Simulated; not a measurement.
Input and command of a calculation (plane waves; scalar-relativistic PAW potentials unless the input names others):

```yaml
crystal:
  lattice:
    - [5.0959172479, -1.5607057997, -0.3313021672]
    - [5.0959172479, 1.5607057997, -0.3313021672]
    - [-1.6423857225, 0.0, 3.9461255797]
  atoms:
    - { symbol: V, position: [0.9845183606, 0.9845183606, 0.9565810902] }
    - { symbol: O, position: [0.988358269, 0.988358269, 0.5914382215] }
    - { symbol: O, position: [0.4064164776, 0.4064164776, -0.0187467173] }
    - { symbol: F, position: [0.1674438927, 0.1674438927, 0.2529184057] }
basis:
  ecutwfc: 500
kpoints:
  mp_grid: { grid: [6, 6, 6] }
hamiltonian:
  xc: r2scan
scf:
  occupations: { method: gaussian, width: 0.02 }
  n_extra_bands: 8
output:
  forces: true
  eigenvalues: true
  stress: true
relax:
  adjacent_minimum: "off"
  f_tol: 0.02
  max_steps: 70
  cell: { stress_tol: 0.1 }
```

```bash
dft run input.yaml --threads 2 --pin off --max-ram 5120MiB --backend cpu --events-out ev --progress --plain --runs-dir out
```

Abridged log:
```
scf.n_extra_bands = 8 over 16 filled bands (N_el = 32.0): the run solves 24 bands
Pseudopotentials: kind: paw
Pseudopotential: V, paw, valence charge 13, recommended cutoff 500 eV (meta_gga)
Pseudopotential: O, paw, valence charge 6, recommended cutoff 500 eV (meta_gga)
Pseudopotential: F, paw, valence charge 7, recommended cutoff 500 eV (meta_gga)
Functional definition: r2SCAN
Crystal: 4 atoms, lattice volume = 61.070 Å³
Basis set: ecut = 500 eV, 1563 PW (Γ), exchange–correlation on 160×160×128 points (64 copies of the dense FFT grid, shifted against one another)
Bands: 24, of which v1, the nominal top of the filled ones, is band 16 counted from 1 (15 counted from 0)
Symmetry: 2 space group operations
Space group: Cm (ITA 8), of the structure as read, at distance tolerance 3.9e-5 Å
k-points: 68 of 216 (time reversal used)
Initial density: superposition of atomic densities (neutral atoms: chi_scale 0, normalization atom), corrected by the library's trained network
Initial wavefunctions: pseudopotential atomic-orbital guess
Functional: x = r2scan, c = r2scan; τ floored in thin density (d = 2e-4 eV/Å³)
SCF iter   1: F=—  HF=-4866.160323 eV  |F-HF|=—  |Δ(HF+E_count)|=         —  Δρ=2.90e-2  dr2=6.04e-1  dr2_τ=2.71e-1  ethr=1.77e-3  ⟨swp⟩=6.1  Hψ=7024  notcnv=0
SCF iter   2: F=—  HF=-4866.643545 eV  |F-HF|=—  |Δ(HF+E_count)|=   4.83e-1  Δρ=8.17e-2  dr2=4.66e0  dr2_τ=2.49e-1  ethr=1.77e-3  ⟨swp⟩=3.0  Hψ=3828  notcnv=0  defer=185  recentre
SCF iter   3: F=—  HF=-4866.142464 eV  |F-HF|=—  |Δ(HF+E_count)|=   5.01e-1  Δρ=9.48e-3  dr2=6.10e-2  dr2_τ=2.37e-3  ethr=1.77e-3  ⟨swp⟩=2.8  Hψ=2671  notcnv=0  defer=185
SCF iter   4: F=—  HF=-4866.135492 eV  |F-HF|=—  |Δ(HF+E_count)|=   6.97e-3  Δρ=3.02e-3  dr2=1.79e-3  dr2_τ=3.84e-4  ethr=1.91e-4  ⟨swp⟩=2.0  Hψ=2532  notcnv=0  defer=181
SCF iter   5: F=—  HF=-4866.136118 eV  |F-HF|=—  |Δ(HF+E_count)|=   6.26e-4  Δρ=2.19e-3  dr2=3.15e-3  dr2_τ=2.06e-4  ethr=5.60e-6  ⟨swp⟩=2.0  Hψ=2819  notcnv=0  defer=181
SCF iter   6: F=—  HF=-4866.135762 eV  |F-HF|=—  |Δ(HF+E_count)|=   3.55e-4  Δρ=7.72e-4  dr2=4.01e-4  dr2_τ=2.68e-5  ethr=5.60e-6  ⟨swp⟩=2.0  Hψ=1791  notcnv=0  defer=181
SCF iter   7: F=—  HF=-4866.135737 eV  |F-HF|=—  |Δ(HF+E_count)|=   2.53e-5  Δρ=4.85e-4  dr2=1.72e-4  dr2_τ=7.11e-6  ethr=1.25e-6  ⟨swp⟩=2.8  Hψ=2670  notcnv=0  defer=181
SCF iter   8: F=—  HF=-4866.135715 eV  |F-HF|=—  |Δ(HF+E_count)|=   2.22e-5  Δρ=1.52e-4  dr2=1.59e-5  dr2_τ=2.30e-7  ethr=5.36e-7  ⟨swp⟩=1.0  Hψ=1451  notcnv=0  defer=181
   ...
SCF iter   6: F=—  HF=-4866.135720 eV  |F-HF|=—  |Δ(HF+E_count)|=   1.55e-7  Δρ=1.26e-5  dr2=4.68e-8  dr2_τ=9.43e-9  ethr=1.37e-10  ⟨swp⟩=5.0  Hψ=5741  notcnv=0
SCF iter   7: F=-4866.135720 eV  HF=-4866.135720 eV  |F-HF|=5.89e-10  |Δ(HF+E_count)|=   8.55e-9  Δρ=4.82e-6  dr2=5.99e-9  dr2_τ=1.63e-9  ethr=1.37e-10  ⟨swp⟩=4.1  Hψ=4672  notcnv=0
SCF 3 converged in 7 iterations: F = -4866.135720 eV  dr2 = 5.99e-9
relax step   3: F+E_penalty+E_count = -4866.13572034 eV  Δ(F+E_penalty+E_count) = +1.557e-6 eV  max|allowed force component| = 1.009e-2 eV/Å  Δτ_max = 0.0029 Å  P = +0.020 GPa  Ω = 61.206 Å³  energy of the carried Pulay correction = -9.102e-5 eV  (7 SCF iters, dr2 threshold 4.38e-8 eV, accepted)
Initial wavefunctions: pseudopotential atomic-orbital guess (no wavefunctions were taken with the density)
SCF iter   1: F=—  HF=-4866.135815 eV  |F-HF|=—  |Δ(HF+E_count)|=         —  Δρ=7.17e-5  dr2=6.64e-8  dr2_τ=4.51e-8  ethr=5.83e-8  ⟨swp⟩=3.0  Hψ=11580  notcnv=0
SCF iter   2: F=—  HF=-4866.135815 eV  |F-HF|=—  |Δ(HF+E_count)|=   1.73e-7  Δρ=3.59e-5  dr2=2.17e-8  dr2_τ=5.12e-7  ethr=2.07e-10  ⟨swp⟩=2.0  Hψ=2589  notcnv=0
SCF iter   3: F=—  HF=-4866.135802 eV  |F-HF|=—  |Δ(HF+E_count)|=   1.24e-5  Δρ=1.59e-5  dr2=1.12e-7  dr2_τ=4.13e-8  ethr=6.78e-11  ⟨swp⟩=2.0  Hψ=2609  notcnv=0  recentre
SCF iter   4: F=—  HF=-4866.135801 eV  |F-HF|=—  |Δ(HF+E_count)|=   9.87e-7  Δρ=3.62e-6  dr2=8.11e-9  dr2_τ=1.28e-9  ethr=6.78e-11  ⟨swp⟩=2.0  Hψ=2373  notcnv=0
SCF iter   5: F=—  HF=-4866.135801 eV  |F-HF|=—  |Δ(HF+E_count)|=   1.40e-8  Δρ=8.69e-7  dr2=9.99e-11  dr2_τ=2.09e-10  ethr=1.00e-12  ⟨swp⟩=3.1  Hψ=5643  notcnv=0
SCF iter   6: F=-4866.135801 eV  HF=-4866.135801 eV  |F-HF|=1.07e-10  |Δ(HF+E_count)|=   4.83e-9  Δρ=2.22e-7  dr2=1.47e-11  dr2_τ=8.89e-12  ethr=1.00e-12  ⟨swp⟩=4.0  Hψ=4628  notcnv=0
SCF 4 converged in 6 iterations: F = -4866.135801 eV  dr2 = 1.47e-11
SCF converged after 6 iterations
Free energy (F): -4866.135801 eV
Harris-Foulkes:  -4866.135801 eV  (|F-HF|=1.07e-10)
Internal energy: -4866.135801 eV  (E = F + TS)
E sigma→0 (E₀):  -4866.135801 eV
Fermi energy:    2.497805 eV
--- Forces (eV/Å), atoms counted from 1 ---
  atom   1  V      0.00081578     0.00000000    -0.00383558
  atom   2  O      0.00533025     0.00000000    -0.01004771
  atom   3  O     -0.00314426     0.00000000     0.00822283
  atom   4  F     -0.00298891     0.00000000     0.00565114
--- Stress (GPa, compression-positive) ---
       -0.007096       0.000000      -0.023616
        0.000000      -0.009577       0.000000
       -0.023586       0.000000       0.075213
  P = ⅓ Tr σ = 0.0195 GPa (0.195 kbar)
--- Relaxed structure (3 steps of the walk, 3 accepted, 1 SCFs on fresh bases) ---
  F+E_penalty+E_count = -4866.13580135 eV   max|allowed force component| = 1.005e-2 eV/Å   (the final SCF, on the basis selected at the relaxed cell)
  cell:  # Å, volume = 61.2056 Å³
    - [5.09323494, -1.56111883, -0.33803852]
    - [5.09323494, 1.56111883, -0.33803852]
    - [-1.64595934, 0.0, 3.95809722]
  atoms:
    - { symbol: V, position: [0.98445208, 0.98445208, 0.95638021] }
    - { symbol: O, position: [0.98841435, 0.98841435, 0.59269333] }
    - { symbol: O, position: [0.40629635, 0.40629635, -0.01926924] }
    - { symbol: F, position: [0.16757420, 0.16757420, 0.25238670] }
```

Apart from outputs, the input differs from a reference run on usual settings in scf.n_extra_bands: not typed → 8. The reference, at the same start, ended its own course with a relaxed volume of 15.30 Å³/atom, pressure 0.02 GPa, largest force 0.011 eV/Å, gap on the mesh 3.06 eV. This run converged in 29 SCF iterations over all its steps (reference: 30) with an energy at zero smearing within 0.01 meV/atom of the reference's, a relaxed volume of 15.30 Å³/atom, pressure 0.02 GPa, largest force 0.011 eV/Å, gap on the mesh 3.06 eV.

Time: 42 s on 2 threads of Arm Neoverse V2, on a shared host, peak memory 0.66 GiB.